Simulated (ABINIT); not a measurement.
Input of an ABINIT 10.8.3 (patched build) run:

The input run.abi:

```
# Pseudopotentials
pp_dirpath "./"
pseudos "Se.upf, Ti.upf, S.upf"

# Structure
acell 3.37219895 3.3721989548 5.67953727 Angstrom
rprim
     1.0000000000     0.0000000000     0.0000000000
    -0.5000000008     0.8660254033     0.0000000000
     0.0000000000     0.0000000000     1.0000000000
ntypat 3
znucl 34 22 16
natom 3
typat 1 2 3
xcart
     3.1862662553     1.8395916469     2.8777729929
    -0.0000000382     3.6791833491    10.5738531573
     0.0000000000     0.0000000000     8.0139244923
chkprim 0
chksymtnons 0
tolsym 1.0e-6

# Plane-wave basis
ecut 43.0

# k points
kptopt 1
ngkpt 7 7 4
nshiftk 1
shiftk 0.0 0.0 0.0

# Exchange and correlation
ixc 7

# Bands and occupations
nband 21
occopt 3
tsmear 0.00183747

# SCF cycle
nstep 100
tolvrs 1.0e-10

# Output
iomode 3
prtwf 0
prtden 0
prteig 0
prtebands 0
```

Potentials or basis: PseudoDojo NC SR LDA v0.4.1 standard.

Run with:

```sh
$ mpirun --bind-to none -np 4 abinit run.abi > log 2>&1
```

(1) Predict the band gap on the k mesh.

(2) Predict the pressure.

## Answers

(1) none (metal or under the smearing width).

(2) 0.0 GPa.

A run of the LDA single point behind this (3 atoms in its input) took 46 s on 4 MPI ranks of Arm Neoverse V1. The host was shared with other jobs, which can slow a run.
